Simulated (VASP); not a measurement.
# Cu₃Au: intraband terms of a metal's spectrum

Cu₃Au, Pm-3m (no. 221), 4 atoms in the cell. PBE, independent-particle dielectric function; PAW potentials Au, Cu (PBE set).

## Input

INCAR.step1:
```
SYSTEM = Cu3Au
EDIFF    = 1E-7           ! SCF threshold, eV
ENCUT    = 340            ! plane-wave cutoff, eV
ISMEAR   = 1              ! smearing method
KPAR     = 4            
LASPH    = .TRUE.         ! aspherical terms in the spheres
LCHARG   = .TRUE.         ! write CHGCAR
LMAXMIX  = 4              ! l up to which the mixer works
LWAVE    = .FALSE.        ! write WAVECAR
PREC     = Accurate       ! precision mode
SIGMA    = 0.1            ! smearing width, eV
```

INCAR.step2:
```
SYSTEM = Cu3Au
CSHIFT   = 0.1          
EDIFF    = 1E-6           ! SCF threshold, eV
ENCUT    = 340            ! plane-wave cutoff, eV
ICHARG   = 11             ! starting density
ISMEAR   = 0              ! smearing method
KPAR     = 4            
LASPH    = .TRUE.         ! aspherical terms in the spheres
LCHARG   = .FALSE.        ! write CHGCAR
LMAXMIX  = 4              ! l up to which the mixer works
LWAVE    = .TRUE.         ! write WAVECAR
NBANDS   = 48             ! bands
NEDOS    = 3000           ! points of the DOS
OMEGAMAX = 30           
PREC     = Accurate       ! precision mode
SIGMA    = 0.3            ! smearing width, eV
```

INCAR.step3, as INCAR.step2 but for:
```
- LWAVE = .TRUE.
+ ALGO = None
+ ISTART = 1
+ LOPTICS = .TRUE.
+ LWAVE = .FALSE.
+ NELM = 1
```

INCAR.step4, as INCAR.step3 but for:
```
+ WPLASMAI = 0.03
```

INCAR.step5 to INCAR.step6 change the same tag again: WPLASMAI = 0.1, 0.3.

INCAR.step7, as INCAR.step6 but for:
```
- WPLASMAI = 0.3
+ RTIME = 20
```

INCAR.step8, as INCAR.step7 but for:
```
- RTIME = 20
+ RTIME = 1
```

INCAR.step9, as INCAR.step8 but for:
```
- RTIME = 1
+ LNABLA = .TRUE.
```

INCAR.step10, as INCAR.step9 but for:
```
- ISMEAR = 0
- LNABLA = .TRUE.
+ ISMEAR = -5
```

KPOINTS.step1:
```
k-points
0
Gamma
  7 7 7
```

KPOINTS.step2:
```
k-points
0
Gamma
  11 11 11
```

POSCAR:
```
Cu3Au
1.0
    3.7400000000      0.0000000000      0.0000000000
    0.0000000000      3.7400000000      0.0000000000
    0.0000000000      0.0000000000      3.7400000000
Au Cu
1 3
Direct
    0.0000000000      0.0000000000      0.0000000000
    0.5000000000      0.5000000000      0.0000000000
    0.5000000000      0.0000000000      0.5000000000
    0.0000000000      0.5000000000      0.5000000000
```

Commands (each step's output is kept before the next begins):
```
cat potpaw_PBE.64/Au/POTCAR potpaw_PBE.64/Cu/POTCAR > POTCAR
cp INCAR.step1 INCAR
cp KPOINTS.step1 KPOINTS
mpirun -np 4 vasp_std > vasp.out
cp INCAR.step2 INCAR
cp KPOINTS.step2 KPOINTS
mpirun -np 4 vasp_std > vasp.out
cp INCAR.step3 INCAR
mpirun -np 4 vasp_std > vasp.out
cp INCAR.step4 INCAR
mpirun -np 4 vasp_std > vasp.out
cp INCAR.step5 INCAR
mpirun -np 4 vasp_std > vasp.out
cp INCAR.step6 INCAR
mpirun -np 4 vasp_std > vasp.out
cp INCAR.step7 INCAR
mpirun -np 4 vasp_std > vasp.out
cp INCAR.step8 INCAR
mpirun -np 4 vasp_std > vasp.out
cp INCAR.step9 INCAR
mpirun -np 4 vasp_std > vasp.out
cp INCAR.step10 INCAR
mpirun -np 4 vasp_std > vasp.out
```

## Result

- Bands: 48

One ground state, settings moved in the last step alone:

| Settings | Plasma frequency (eV) | Im ε at 0.5 eV | Im ε at 1 eV | Im ε at 2 eV | Im ε at 4 eV | Time (s) |
|---|---|---|---|---|---|---|
| interband part alone | 5.36 | 204.8 | 23.5 | 8.9 | 6.2 | 13 |
| Drude term, WPLASMAI 0.03 | 5.36 | 211.7 | 24.4 | 9.0 | 6.3 | 12 |
| Drude term, WPLASMAI 0.1 | 5.36 | 226.9 | 26.4 | 9.2 | 6.3 | 12 |
| Drude term, WPLASMAI 0.3 | 5.36 | 255.5 | 31.4 | 9.9 | 6.4 | 12 |
| relaxation time RTIME 20 fs | 5.36 | 212.4 | 24.5 | 9.0 | 6.3 | 14 |
| relaxation time RTIME 1 fs | 5.36 | 260.2 | 36.7 | 11.0 | 6.5 | 13 |
| transversal form (LNABLA) | 5.42 | 210.6 | 24.3 | 8.5 | 6.1 | 15 |
| tetrahedron method | – | – | – | – | – | no result |

Limits: Spin-orbit coupling is left out, which can matter with atoms this heavy.

VASP 6.6.1 took 123 s on 4 cores (AMD EPYC 7R43 (Zen 3)), a shared host.
